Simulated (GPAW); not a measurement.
Runs of GPAW 26.7.0 on Re. The structure is hexagonal, space group P6_3/mmc (No. 194). The conventional cell has a = 2.761 Å, b = 2.761 Å, c = 4.458 Å, α = 90.00°, β = 90.00°, γ = 120.00°. Around Re (site symmetry -6m2) lie 12 Re at 2.74 to 2.76 Å. 

| task | level | potentials or basis | spin | U | cell | k mesh | cutoff (eV) | U projector left unscaled | maxiter | band path | band points | spin axis theta (degrees) | grid spacing | other keys | mesh quality | gap on the mesh (eV) | pressure (GPa) |
| --- | --- | --- | --- | --- | --- | --- | --- | --- | --- | --- | --- | --- | --- | --- | --- | --- | --- |
| band structure | mBEEF+U | GPAW PAW data sets (gpaw-data 1.2.1), pw | collinear, antiferromagnetic start, SOC | Re d U = 4.5 eV | as given | 7 × 7 × 4 | 600 | no | 150 | GMKGALHA,LM,KH | 80 | 90 | - | - | coarse | - | (a) |
| relaxation of cell and atoms | revPBE+D4 | the program's PAW data sets (release 1.2.1) made for this functional, pw | off | - | relaxed to 5 GPa | 8 × 8 × 4 | 600 | - | 150 | - | - | - | - | - | not flagged | none | 5.2 |
| relaxation of cell and atoms | r2SCAN+D4 | GPAW PAW data sets (gpaw-data 1.2.1), pw | off | - | relaxed | 8 × 8 × 4 | 600 | - | 150 | - | - | - | - | - | not flagged | none | 0.0 |
| band structure | PBE+U | GPAW PAW data sets (gpaw-data 1.2.1), pw | off | Re d U = 4 eV | as given | 8 × 8 × 4 | 600 | - | 150 | GMKGALHA,LM,KH | 80 | - | - | - | not flagged | - | 2.1 |

Alike in all rows: smearing fermi-dirac 0.05 eV.

Estimate the missing entries.

(a) -7.5.

Caveats: some runs use coarse meshes; the PAW data sets were made with another functional, which shifts forces and pressure a little (some runs); the U is typed as a test and isn't derived for this compound (some runs); the real-space grid changes only in steps as the cell moves (some runs); pairwise dispersion overbinds metals, which lowers pressure and volume (some runs); spin-orbit coupling was added after a scalar SCF, so levels and gaps hold it while energy, forces, pressure and moments don't (some runs); this program's spin-orbit splittings come out too wide for heavy elements (some runs); spin-orbit coupling is left out, which moves the levels of the heavy elements (some runs).

A k mesh can miss the band edges, and rows without SOC leave out spin-orbit coupling on Re.

A gap of «none» marks a metal or a gap under the smearing width.

Wall time of the runs with 2 atoms in the input: PBE+U band structure, 36 s; revPBE+D4 cell relaxation, 41 s; r2SCAN+D4 cell relaxation, 3.5 min; mBEEF+U band structure, 9 min. They ran on one thread of Arm Neoverse N1 or Arm Neoverse V2. The times give a sense of scale, and aren't a controlled comparison. The hosts were shared, so the times are rough.
